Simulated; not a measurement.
A first try at a relaxation of cell and ions of CaZn2Sb2, space group P-3m1, using the Python package of the program (0.2.0).

The script, `vcrelax_cazn2sb2.py`:
```python
# -*- coding: utf-8 -*-
"""Cell relaxation of CaZn2Sb2."""

from dataclasses import dataclass
import json

import dft
from ase import Atoms
from ase.data import atomic_numbers
from ase.io import write
from ase.neighborlist import neighbor_list
import numpy as np
import spglib


@dataclass
class Settings:
    k_density: float = 2.9
    xc: str = "PBEsol"
    tolerance: float = 1e-07
    occupations: str = "Fixed"


settings = Settings()

def edges_and_angles(cell):
    cell = np.asarray(cell)
    a, b, c = np.linalg.norm(cell, axis=1)
    cosines = cell[1] @ cell[2] / (b * c), cell[0] @ cell[2] / (a * c), cell[0] @ cell[1] / (a * b)
    return (a, b, c, *np.degrees(np.arccos(cosines)))

system = (
    dft.Lattice.of((4.441, 0.0, 0.0), (-2.2205, 3.846019, 0.0), (0.0, 0.0, 7.464))
    .atom("Ca", (0.0, 0.0, 0.0))
    .atom("Zn", (1 / 3, 2 / 3, 0.6307))
    .atom("Zn", (2 / 3, 1 / 3, 0.3693))
    .atom("Sb", (1 / 3, 2 / 3, 0.2571))
    .atom("Sb", (2 / 3, 1 / 3, 0.7429))
)

# every cell quantity that the symmetry leaves free
model = (
    system.calculation()
    .basis(17 * dft.Ha)
    .kpoints(density=settings.k_density)  # sampling of the Brillouin zone
    .functional(settings.xc)
    .scf(tolerance=settings.tolerance)
    .occupations(settings.occupations)  # no smearing
    .relax(max_steps=100, cell=True)
)
result = model.run(events_out="stream.ndjson")
with open("stream.ndjson") as stream:
    events = [json.loads(line) for line in stream]
steps = [e["data"] for e in events if e["event"] == "relax_step"]
rep = result.report
for s in steps:
    flag = "" if s["accepted"] else "  (rejected)"
    print("step %2d  E = %.5f eV  largest force component = %.4f eV/A%s" % (s["step"], s["lagrangian_ev"], s["allowed_force_max_ev_ang"], flag))

first, last = steps[0], steps[-1]
symbols = [site.symbol for site in result.lattice.sites]
print(f"energy gained {first['lagrangian_ev'] - last['lagrangian_ev']:.4f} eV in {len(steps) - 1} steps")
for label, vectors in (("before", first["cell_ang"]), ("after", result.lattice.cell_ang)):
    print(label, "a b c (A) {:.4f} {:.4f} {:.4f}  angles {:.2f} {:.2f} {:.2f}".format(*edges_and_angles(vectors)), f" V = {abs(np.linalg.det(vectors)):.3f} A^3")
print("final stress xx yy zz (GPa, compression positive):", np.round(np.diag(rep["stress_gpa"]), 3) + 0.0)

fractions = [site.position_frac for site in result.lattice.sites]
numbers = [atomic_numbers[s] for s in symbols]
for tolerance in (1e-3, 1e-2, 1e-1):
    print(f"space group at {tolerance} A:", spglib.get_spacegroup((result.lattice.cell_ang, fractions, numbers), symprec=tolerance))

final = Atoms(symbols, positions=last["positions_ang"], cell=result.lattice.cell_ang, pbc=True)
i, j, d = neighbor_list("ijd", final, 4.5)
print("neighbours within 1.15 times the shortest distance of each atom (A)")
for atom in range(len(final)):
    near = [m for m in np.argsort(d) if i[m] == atom]
    shell = [m for m in near if d[m] < 1.15 * d[near[0]]]
    print(f"{symbols[atom]}{atom} ({len(shell)}):", ", ".join(f"{symbols[j[m]]} {d[m]:.3f}" for m in shell))

relaxed = Atoms(symbols, positions=[site.position_ang for site in result.lattice.sites], cell=result.lattice.cell_ang, pbc=True)
write("relaxed.cif", relaxed, format="cif")

change = np.array(last["positions_ang"]) @ np.linalg.inv(last["cell_ang"]) - np.array(first["positions_ang"]) @ np.linalg.inv(first["cell_ang"])
moved = np.linalg.norm(change @ np.array(last["cell_ang"]), axis=1)
print("displacement within the cell, strain taken out (A):", " ".join(f"{s}:{d:.3f}" for s, d in zip(symbols, moved)))

n_atoms = len(rep["lattice"]["sites"])
print("F =", round(rep["free_energy_ev"], 4), "eV for", n_atoms, "atoms")
print("E(sigma -> 0) =", round(rep["energy_sigma0_ev"], 4), "eV, TS =", round(rep["entropy_ts_ev"], 5), "eV")
print("closed by", rep["closed_by"], "after", rep["n_iterations"], "iterations")
```

Running `python vcrelax_cazn2sb2.py` prints:
```text
DeckWarning: relax.cell: scf.convergence.dr2_threshold = 1e-7 eV (the SCF's general default) is looser than the 5e-10 eV advised for a relaxation that steers and ends on the stress (1e-10 eV for each [...]
RunWarning: iter 1: σ=0 fill of 32 bands saw a band overlap (occupied 8.9174 eV > unoccupied 8.7336 eV) — on an unconverged iterate often a transient of an unconverged empty band; one that stands at [...]
RunWarning: the bands overlap at the fill by count (32 filled at each k-point of a channel): the highest filled level, 9.252070 eV at k-index 0, stands 0.2084 eV over the lowest empty one, 9.043689 [...]
step  1  E = -21173.83089 eV  largest force component = 0.0742 eV/A
step  2  E = -21173.84717 eV  largest force component = 0.1235 eV/A
step  3  E = -21173.85123 eV  largest force component = 0.0294 eV/A
step  4  E = -21173.85188 eV  largest force component = 0.0211 eV/A
step  5  E = -21173.85205 eV  largest force component = 0.0045 eV/A
step  6  E = -21173.85149 eV  largest force component = 0.0045 eV/A
energy gained 0.0206 eV in 5 steps
before a b c (A) 4.4410 4.4410 7.4640  angles 90.00 90.00 120.00  V = 127.486 A^3
after a b c (A) 4.4245 4.4245 7.2955  angles 90.00 90.00 120.00  V = 123.686 A^3
final stress xx yy zz (GPa, compression positive): [-0.042 -0.042 -0.012]
space group at 0.001 A: P-3m1 (164)
space group at 0.01 A: P-3m1 (164)
space group at 0.1 A: P-3m1 (164)
neighbours within 1.15 times the shortest distance of each atom (A)
Ca0 (6): Sb 3.163, Sb 3.163, Sb 3.163, Sb 3.163, Sb 3.163, Sb 3.163
Zn1 (4): Sb 2.679, Sb 2.679, Sb 2.679, Sb 2.756
Zn2 (4): Sb 2.679, Sb 2.679, Sb 2.679, Sb 2.756
Sb3 (4): Zn 2.679, Zn 2.679, Zn 2.679, Zn 2.756
Sb4 (4): Zn 2.679, Zn 2.679, Zn 2.679, Zn 2.756
displacement within the cell, strain taken out (A): Ca:0.000 Zn:0.021 Zn:0.021 Sb:0.010 Sb:0.010
F = -21173.8515 eV for 5 atoms
E(sigma -> 0) = -21173.8515 eV, TS = 0.0 eV
closed by deck_thresholds after 4 iterations
```
(Warnings from the package without file and line, shortened, repeats left out.)

No error stopped it. What is wrong with the input all the same?

The fault: fixed occupations, though the bands overlap at this level of theory. Mended:

```diff
--- before
+++ after
@@ -20,3 +20,4 @@
     tolerance: float = 1e-07
-    occupations: str = "Fixed"
+    occupations: str = "fermi_dirac"
+    width_ev: float = 0.1
 
@@ -47,3 +48,3 @@
     .scf(tolerance=settings.tolerance)
-    .occupations(settings.occupations)  # no smearing
+    .occupations(settings.occupations, width=settings.width_ev)  # the run then minimises F = E - TS
     .relax(max_steps=100, cell=True)
```

After the fix:

```console
$ python vcrelax_cazn2sb2.py
DeckWarning: relax.cell: scf.convergence.dr2_threshold = 1e-7 eV (the SCF's general default) is looser than the 5e-10 eV advised for a relaxation that steers and ends on the stress (1e-10 eV for each [...]
step  1  E = -21173.84583 eV  largest force component = 0.0893 eV/A
step  2  E = -21173.86536 eV  largest force component = 0.1209 eV/A
step  3  E = -21173.86926 eV  largest force component = 0.0350 eV/A
step  4  E = -21173.86946 eV  largest force component = 0.0047 eV/A
step  5  E = -21173.86950 eV  largest force component = 0.0003 eV/A
step  6  E = -21173.86896 eV  largest force component = 0.0003 eV/A
energy gained 0.0231 eV in 5 steps
before a b c (A) 4.4410 4.4410 7.4640  angles 90.00 90.00 120.00  V = 127.486 A^3
after a b c (A) 4.4334 4.4334 7.2741  angles 90.00 90.00 120.00  V = 123.816 A^3
final stress xx yy zz (GPa, compression positive): [-0.004 -0.004 -0.015]
space group at 0.001 A: P-3m1 (164)
space group at 0.01 A: P-3m1 (164)
space group at 0.1 A: P-3m1 (164)
neighbours within 1.15 times the shortest distance of each atom (A)
Ca0 (6): Sb 3.167, Sb 3.167, Sb 3.167, Sb 3.167, Sb 3.167, Sb 3.167
Zn1 (4): Sb 2.681, Sb 2.681, Sb 2.681, Sb 2.747
Zn2 (4): Sb 2.681, Sb 2.681, Sb 2.681, Sb 2.747
Sb3 (4): Zn 2.681, Zn 2.681, Zn 2.681, Zn 2.747
Sb4 (4): Zn 2.681, Zn 2.681, Zn 2.681, Zn 2.747
displacement within the cell, strain taken out (A): Ca:0.000 Zn:0.024 Zn:0.024 Sb:0.005 Sb:0.005
F = -21173.869 eV for 5 atoms
E(sigma -> 0) = -21173.8616 eV, TS = 0.01475 eV
closed by deck_thresholds after 4 iterations
```
(Warnings from the package without file and line, shortened.)

File `relaxed.cif` afterwards:
```cif
data_image0
_chemical_formula_structural       CaZn2Sb2
_chemical_formula_sum              "Ca1 Zn2 Sb2"
_cell_length_a       4.433356381436506
_cell_length_b       4.433356381436507
_cell_length_c       7.274127742751989
_cell_angle_alpha    90.0
_cell_angle_beta     90.0
_cell_angle_gamma    119.99999999999999

_space_group_name_H-M_alt    "P 1"
_space_group_IT_number       1

loop_
  _space_group_symop_operation_xyz
  'x, y, z'

loop_
  _atom_site_type_symbol
  _atom_site_label
  _atom_site_symmetry_multiplicity
  _atom_site_fract_x
  _atom_site_fract_y
  _atom_site_fract_z
  _atom_site_occupancy
  Ca  Ca1       1.0  2.4643346189740657e-34  5.341433109313537e-35  0.0  1.0000
  Zn  Zn1       1.0  0.3333333333333333  0.6666666666666666  0.6339809240320204  1.0000
  Zn  Zn2       1.0  0.6666666666666666  0.3333333333333333  0.3660190759679796  1.0000
  Sb  Sb1       1.0  0.3333333333333333  0.6666666666666666  0.25636862036706126  1.0000
  Sb  Sb2       1.0  0.6666666666666666  0.3333333333333333  0.7436313796329386  1.0000
```

Total energies depend on the potentials; only differences at equal settings carry meaning. A total without «per atom» is that of the cell as typed. For a metal this k-point mesh is coarse: on a finer one energies can move by several to tens of meV an atom and pressures by half a GPa or more, differences at one mesh by less. Energies along a relaxation are free energies. Rows at an unchanged volume are solved on a plane-wave basis chosen afresh for that cell, so the energy jumps there and such rows are no steps of the walk. The structure is a deposited one; some such entries were measured under pressure or heat, so a shift against it needn't be the functional's error alone. Finished in 28 s on 1 thread of Arm Neoverse V1 (shared host), peak memory 0.55 GiB.
